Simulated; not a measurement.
# EuCuSF: a single-point run

Aim: a sound single-point run of EuCuSF. The structure is shown as the input types it.

Computed with an electronic-structure code (DFT PBE, scalar-relativistic, plane waves, PAW; settings changed (as first typed), unless a step's input says otherwise).

1 further run of the same task is left out (it didn't finish). Runs told in other sessions of the task aren't counted.

## (1) The system as given

The structure is tetragonal, space group P4/nmm (No. 129). Conventional cell: a = 2.746 Å, b = 2.746 Å, c = 6.055 Å, α = 90.00°, β = 90.00°, γ = 90.00°. Eu (site symmetry 4mm) is surrounded by 4 F at 1.74 Å and 4 S at 2.16 Å. Cu (site symmetry -4m2) has 4 S at 1.70 Å and 4 Cu at 1.94 Å in its first shell of neighbours. S (site symmetry 4mm) is surrounded by 4 Cu at 1.70 Å and 4 Eu at 2.16 Å. F (site symmetry -4m2) has 4 Eu at 1.74 Å in its first shell of neighbours.

Coordinates:

```
CELL_PARAMETERS angstrom
-2.74631 -2.74631 0.00000
2.74631 -2.74631 0.00000
0.00000 0.00000 6.05473
ATOMIC_POSITIONS crystal
Eu 0.75000 0.25000 0.32316
Eu 0.25000 0.75000 0.32316
Eu 0.75000 0.75000 0.67684
Eu 0.25000 0.25000 0.67684
Cu 0.00000 0.50000 0.00000
Cu 0.50000 0.00000 0.00000
Cu 0.50000 0.50000 0.00000
Cu 0.00000 0.00000 0.00000
S 0.75000 0.25000 0.83463
S 0.25000 0.75000 0.83463
S 0.75000 0.75000 0.16537
S 0.25000 0.25000 0.16537
F 0.00000 0.50000 0.50000
F 0.50000 0.00000 0.50000
F 0.00000 0.00000 0.50000
F 0.50000 0.50000 0.50000
```

## (2) Input and run

Input file input.yaml:

```yaml
crystal:
  lattice:
    - [-2.74630545, -2.74630545, 0.0]
    - [2.74630545, -2.74630545, 0.0]
    - [0.0, 0.0, 6.054731]
  atoms:
    - { symbol: Eu, position: [0.75, 0.25, 0.3231578185], spin: 7.33 }
    - { symbol: Eu, position: [0.25, 0.75, 0.3231578185], spin: 7.33 }
    - { symbol: Eu, position: [0.75, 0.75, 0.6768421815], spin: 7.33 }
    - { symbol: Eu, position: [0.25, 0.25, 0.6768421815], spin: 7.33 }
    - { symbol: Cu, position: [0.0, 0.5, 0.0] }
    - { symbol: Cu, position: [0.5, 0.0, 0.0] }
    - { symbol: Cu, position: [0.5, 0.5, 0.0] }
    - { symbol: Cu, position: [1.0, 0.0, 0.0] }
    - { symbol: S, position: [0.75, 0.25, 0.8346337918] }
    - { symbol: S, position: [0.25, 0.75, 0.8346337918] }
    - { symbol: S, position: [0.75, 0.75, 0.1653662082] }
    - { symbol: S, position: [0.25, 0.25, 0.1653662082] }
    - { symbol: F, position: [0.0, 0.5, 0.5] }
    - { symbol: F, position: [0.5, 0.0, 0.5] }
    - { symbol: F, position: [1.0, 0.0, 0.5] }
    - { symbol: F, position: [0.5, 0.5, 0.5] }
basis:
  ecutwfc: 420
  xc_grid: 2
kpoints:
  mp_grid: { grid: [4, 4, 3], shift: [0.5, 0.5, 0.0] }
hamiltonian:
  xc: pbe
scf:
  occupations: { method: gaussian, width: 0.05 }
  lower_state_search: "off"
  max_iter: 80
output:
  forces: true
  eigenvalues: true
  stress: true
magnetization:
  spin_polarized: true
```

On the command line:

```bash
$ dft run input.yaml --threads 8 --pin off --max-ram 14336MiB --backend cpu --events-out ev --progress --plain --runs-dir out
```

**Question.** How will this run end, and is anything wrong with its input?

This run ends as converged. It gives a pressure of 974 GPa and a largest force of 29.2 eV/Å, which is large; a structure far from rest gives such values too, whatever the setting.

All distances are much too short, so cores begin to overlap. The shortest distance in the input is 1.70 Å, between atoms 5 (Cu) and 9 (S).

Fix: restore the intended size.

Of two timed runs behind this (inputs of 16 atoms), the shorter took 4.6 s of wall time and the longer 10 s, on 8 threads of Arm Neoverse V1. Among them: PBE single point, 10 s. The hosts were shared, and the program was a development build.
